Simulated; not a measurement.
Zn: the effect of functional

Crystal: Zn.

```
CELL_PARAMETERS angstrom
0.00000 1.93822 1.93822
1.93822 0.00000 1.93822
1.93822 1.93822 0.00000
ATOMIC_POSITIONS crystal
Zn 0.00000 0.00000 0.00000
```

This isn't the form of Zn at room conditions, which is hcp.

The cell isn't the ideal one: volume scaled by 0.96.

Alike in all runs:

| Quantity | Value |
| --- | --- |
| Program | unnamed code |
| Task | single point |
| Potentials or basis | all-electron LAPW, scalar-relativistic |
| Cutoff | 248 eV (chosen from the basis error) |
| Basis error allowed | 0.001 eV/atom |
| k mesh | 12 × 12 × 12 |
| Occupations | fermi-dirac, width 0.05 eV |
| Spin | no spin polarisation |

Q: One run gave: pressure -6.2 GPa. Which functional did it use?
A. LDA
B. r2SCAN
C. PBEsol

A: A.

| functional | pressure (GPa) |
| --- | --- |
| LDA | -6.2 |
| PBEsol | -2.5 |
| r2SCAN | -1.8 |

Wall-clock times: LDA single point, 4.8 s; PBEsol single point, 4.8 s; r2SCAN single point, 5.8 s. They ran on one thread of Arm Neoverse V1. Each time covers all that its run computed. The hosts were shared with other jobs. The program was a development build.
